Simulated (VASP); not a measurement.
The system is Be3Pd.

```
Be Pd
1.0
    -0.01895   -3.32858   -0.01969
    -3.33715   -0.01895    0.00634
     0.01376   -0.04272   -7.15029
Be Pd
6 2
Cartesian
  -1.6690 -0.0252 -1.7885
  -0.0142 -1.6970 -5.3665
  -3.3410 -1.7027 -1.7940
  -1.6525 -0.0419 -5.3698
  -1.6664 -1.7195 -7.1417
  -3.3487 -3.3617 -3.5883
  -1.6717 -1.6830 -3.5954
  -3.3103 -0.0631 -7.1347
```

The cell comes from a database or a generator and needn't be the stable form of this composition.

The cell isn't the ideal one: cell sheared at random, sigma 0.01, atoms nudged by 0.01 Å.

- Program: VASP 6.6.1
- Task: relaxation of cell and atoms
- Functional: PBE
- Potentials or basis: VASP PAW PBE potentials, release 64 (Be, Pd)
- Cutoff: 600 eV
- k mesh: 8 × 8 × 4
- Occupations: methfessel-paxton, width 0.2 eV
- Spin: no spin polarisation

At the start: pressure -0.0 GPa; volume 9.93 Å³/atom.

**Question.** How do energy, volume and symmetry change on relaxing?

**Answer.** Over 10 steps the energy falls by 2.2 meV/atom and the volume is 9.91 Å³/atom (-0.1 %); space group I4/mmm (No. 139, to 0.05 Å).

Step by step:
```
step  energy change (eV)  largest force (eV/Å)  pressure (GPa)  volume (Å³)
   1              0.0000                0.2172           -0.05        79.42
   2             -0.0141                0.0861           -0.05        79.38
   3             -0.0157                0.0639           -0.01        79.36
   4             -0.0157                0.0633            0.00        79.36
   5             -0.0169                0.0349            0.00        79.36
   6             -0.0172                0.0234            0.02        79.35
   7             -0.0174                0.0152           -0.02        79.37
   8             -0.0174                0.0135           -0.04        79.38
   9             -0.0174                0.0106            0.00        79.35
  10             -0.0174                0.0081            0.07        79.31
```

Final structure:
```cif
data_structure
_symmetry_space_group_name_H-M 'P 1'
_symmetry_Int_Tables_number 1
_cell_length_a 3.3151
_cell_length_b 3.3218
_cell_length_c 7.2026
_cell_angle_alpha 89.998
_cell_angle_beta 89.997
_cell_angle_gamma 90.005
_cell_volume 79.31
loop_
_atom_site_label
_atom_site_type_symbol
_atom_site_fract_x
_atom_site_fract_y
_atom_site_fract_z
_atom_site_occupancy
Be1 Be 0.99998 0.49989 0.25011 1
Be2 Be 0.49988 0.99992 0.75015 1
Be3 Be 0.50006 0.00003 0.25026 1
Be4 Be 0.99998 0.50012 0.75022 1
Be5 Be 0.50032 0.49995 0.99903 1
Be6 Be 0.99980 0.00012 0.49943 1
Pd1 Pd 0.49981 0.50006 0.50043 1
Pd2 Pd 0.00017 0.99991 0.00039 1
```

The PBE cell relaxation behind this (8 atoms in its input) needed 18 min (wall time) on one MPI rank of Intel Xeon Platinum 8488C (Sapphire Rapids). Launch command: `mpirun -np 1 vasp_std > vasp.out`. The host was shared with other jobs.
